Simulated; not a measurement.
# Equation of state of HfTc

```xyz
2
Lattice="3.2474 0.0000 0.0000 0.0000 3.2474 0.0000 0.0000 0.0000 3.2474" Properties=species:S:1:pos:R:3 pbc="T T T"
Hf    0.0000    0.0000    0.0000
Tc    1.6237    1.6237    1.6237
```

Structure from Materials Project entry mp-11460 (possibly hypothetical), not relaxed further.

Spin polarisation is left out, and whether a magnetic state lies lower isn't shown here.

No spin–orbit coupling, which matters for the heavy atoms here.

Method: DFT, LDA, all-electron LAPW, scalar-relativistic.

For LAPW: a Γ-centred 11×11×11 k mesh, Fermi–Dirac smearing of 0.03 eV, basis error target 1 meV/atom, no spin polarisation.

The cell above is scaled evenly, with fractional coordinates and shape held.

| V/V(cell) | V (Å³/atom) | P, LAPW (GPa) |
| --- | --- | --- |
| 0.9600 | 16.437 | -0.82 |
| 0.9800 | 16.780 | -4.99 |
| 1.0000 | 17.122 | -8.73 |
| 1.0200 | 17.465 | -12.06 |
| 1.0400 | 17.807 | -15.05 |

Time and hardware: 5 timed runs behind this (inputs of 2 atoms) took 28 to 56 s of wall time each (median 40 s), on one thread (processor not recorded). The program was a development build.
